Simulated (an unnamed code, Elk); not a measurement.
**ScF3: energy against volume and a worked fit**

```
CELL_PARAMETERS angstrom
4.01245 0.00000 0.00000
0.00000 4.01245 0.00000
0.00000 0.00000 4.01245
ATOMIC_POSITIONS crystal
Sc 0.00000 0.00000 0.00000
F 0.00000 0.00000 0.50000
F 0.00000 0.50000 0.00000
F 0.50000 0.00000 0.00000
```

The cell was scaled at fixed shape and fractions and run with Elk, all-electron APW+lo, large basis; PBEsol, k mesh 7 × 7 × 7 on the cell of 4 atoms, fermi-dirac occupations of 0.05 eV, no spin polarisation, no spin-orbit coupling. Energies are those that the program minimises, any entropy of the smearing included.

| V (Å³/atom) | energy over the lowest row (meV/atom) |
| --- | --- |
| 15.1809 | 23.521 |
| 15.5039 | 10.896 |
| 15.8269 | ? |
| 16.1499 | 0.000 |
| 16.4729 | 0.758 |
| 16.7959 | 5.097 |
| 17.1189 | 12.658 |

Task: Fit the third-order Birch-Murnaghan form, give V0, B0 and B′, and predict the energy left open.

Result: With y = (V0/V)^(2/3), E = E0 + (9 V0 B0/16) [(y - 1)³ B′ + (y - 1)² (6 - 4y)]. Least squares through the rows shown give V0 = 16.2457 Å³/atom, E0 = -0.173 meV, B0 = 96.27 GPa (1 eV/Å³ = 160.218 GPa) and B′ = 4.41, with a largest miss of 0.002 meV. At V = 15.8269 the form with these constants gives 3.227 meV; the run gave 3.227 meV an atom. Other set-ups at this level, from all their volumes (Å³/atom, GPa): unnamed code, all-electron LAPW, scalar-relativistic: V0 16.246, B0 96.33. Measured volume: 16.14 Å³/atom (arxiv:1612.02755), so the fit lies +0.7 % from it. The runs are for a static lattice.

Wall time with 4 atoms in the input: PBEsol equation of state in the unnamed code, 58 s on 2 threads of Arm Neoverse V1. Time covers all that its run computed. The hosts were shared with other jobs. The unnamed code was a development build.
